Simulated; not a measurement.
Runs of the program on Ag2S. It takes space group Fm-3m (No. 225, cubic). The conventional cell has a = 6.248 Å, b = 6.248 Å, c = 6.248 Å, α = 90.00°, β = 90.00°, γ = 90.00°. Around Ag (site symmetry -43m) lie 4 S at 2.71 Å. Around S (site symmetry m-3m) lie 8 Ag at 2.71 Å. The cell is a database's computed one.

```tsv
task	level	spin	cell	k mesh	cutoff (eV)	points for each segment of the path	atoms under strain	gap on the mesh (eV)	pressure (GPa)	relaxed volume (Å³/atom)
relaxation of cell and atoms	revPBE	off	relaxed	7 × 7 × 7	420	-	-	none	0.0	20.96
band structure	r2SCAN	off	as given	7 × 7 × 7	500	14	-	none	-1.8	-
band structure	RPBE	off	as given	7 × 7 × 7	420	14	-	none	(c)	-
band structure	PBEsol	SOC, no magnetisation	as given	5 × 5 × 5	420	14	-	none	-5.1	-
elastic constants	PBEsol	off	as given	5 × 5 × 5	420	-	clamped	none	-5.0	-
band structure	revPBE	off	as given	7 × 7 × 7	420	14	-	none	(a)	-
band structure	BLYP	off	as given	7 × 7 × 7	420	14	-	none	(b)	-
relaxation of cell and atoms	RPBE	off	relaxed	7 × 7 × 7	420	-	-	-	0.0	21.28
relaxation of cell and atoms	BLYP	off	relaxed	7 × 7 × 7	420	-	-	-	0.0	22.03
```

Alike in all rows: potentials or basis built-in PAW; smearing fermi-dirac 0.05 eV.

**Question.** Fill in the values left out.

**Answer.** (a) 1.8; (b) 4.9; (c) 2.6.

Caveats: the PAW data sets come from PBE, with cores solved anew for the run's functional, which leaves a small shift of forces and pressure; the plane-wave basis is chosen anew once the cell has moved, so the energies of steps on either side of that aren't comparable (some runs); the cell is more than 3 GPa from zero pressure, which shifts response properties (some runs); elastic constants of metals need much finer meshes, so these are rough (some runs).

A k mesh can miss the band edges, and rows without SOC leave out spin-orbit coupling on Ag.

A gap of «none» marks a metal or a gap under the smearing width.

Runs at the PBE level aren't shown here.

Time and hardware: 9 timed runs behind this (inputs of 3 atoms) needed 1 to 12 s of wall time each (median 1.4 s), on 2 threads of AMD EPYC 9R45 (Zen 5) or Intel Xeon 6975P-C (Granite Rapids). Among them: RPBE band structure, 1 s; RPBE cell relaxation, 1.1 s; revPBE cell relaxation, 1.2 s; revPBE band structure, 1.4 s; r2SCAN band structure, 2.1 s; PBEsol band structure with spin-orbit coupling, 12 s. The times give a sense of scale, and aren't a controlled comparison. The hosts were shared, so the times are rough. The program was a development build.
